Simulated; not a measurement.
SbPt at several levels of theory

One geometry, relaxed with PBE, and single points on it; plane waves with PAW potentials, scalar-relativistic unless the row names spin-orbit coupling. No spin polarisation. Meshes are on the primitive cell of 4 atoms. Gaps are the least over mesh and band path; pressure is positive in compression. Smearing is Gaussian, 0.10 eV.

```
Sb Pt
1.0
     4.22750    0.00000    0.00000
    -2.11375    3.66112    0.00000
     0.00000    0.00000    5.54731
Sb Pt
2 2
Direct
  0.33333 0.66667 0.25000
  0.66667 0.33333 0.75000
  0.00000 0.00000 0.00000
  0.00000 0.00000 0.50000
```

```json
{"level": "PBE", "cutoff (eV)": "420", "k mesh": "12×12×8", "gap (eV)": "0", "pressure (GPa)": "0.0", "rough cost with bands (core-min)": "1.1"}
```

Question: What do r2SCAN, PBE with spin-orbit coupling, LDA give on the same cell?

Answer:
```tsv
level	cutoff (eV)	k mesh	gap (eV)	pressure (GPa)	rough cost with bands (core-min)
r2SCAN	500	12×12×8	0	-3.4	1.8
PBE with spin-orbit coupling	420	12×12×8	0	-0.1	2.7
LDA	420	12×12×8	0	-7.9	1
```

Spin-orbit coupling is left out except in a row that names it, which matters for the bands of heavy elements.

Hardware for the timed runs behind this: one thread of Intel Xeon Platinum 8488C (Sapphire Rapids). The hosts were shared with other jobs. The program was a development build.
